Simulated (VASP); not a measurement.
The system is Te2Pd (Merenskyite).

```
Te Pd
1.0
     3.98634    0.00000    0.00000
    -1.99317    3.45228    0.00000
     0.00000    0.00000    4.99508
Te Pd
2 1
Cartesian
  0.0000 2.3015 1.3345
  1.9932 1.1508 3.6606
  0.0000 0.0000 0.0000
```

The cell isn't the ideal one: a relaxed cell with its volume scaled by 0.96.

* Program: VASP 6.6.1
* Task: relaxation of shape and atoms at fixed volume
* Functional: PBEsol
* Potentials or basis: VASP PAW PBE potentials, release 64 (Te, Pd)
* Cutoff: 600 eV
* k mesh: 12 × 12 × 7
* Occupations: methfessel-paxton, width 0.1 eV
* Spin: no spin polarisation

At the start: pressure 4.3 GPa; volume 22.91 Å³/atom.

Where does the relaxation end?

Over 4 steps the energy falls by 3.4 meV/atom; space group P-3m1 (No. 164, to 0.05 Å).

Step by step:
```tsv
step	energy change (eV)	largest force (eV/Å)	pressure (GPa)
1	0.0000	0.2975	4.31
2	-0.0075	0.1552	3.72
3	-0.0102	0.0148	3.10
4	-0.0103	0.0015	3.14
```

Final structure:
```
CELL_PARAMETERS angstrom
4.00219 0.00000 0.00000
-2.00110 3.46600 0.00000
0.00000 0.00000 4.95560
ATOMIC_POSITIONS crystal
Te 0.33333 0.66667 0.27307
Te 0.66667 0.33333 0.72693
Pd 0.00000 0.00000 0.00000
```

Caveat: the PAW data sets were made with another functional, which shifts forces and pressure a little.

Cost: the PBEsol relaxation behind this (3 atoms in its input) took 3.5 min of wall time on one MPI rank of Intel Xeon Platinum 8488C (Sapphire Rapids). Command: `mpirun -np 1 vasp_std > vasp.out`. The host was shared with other jobs, which can slow a run.
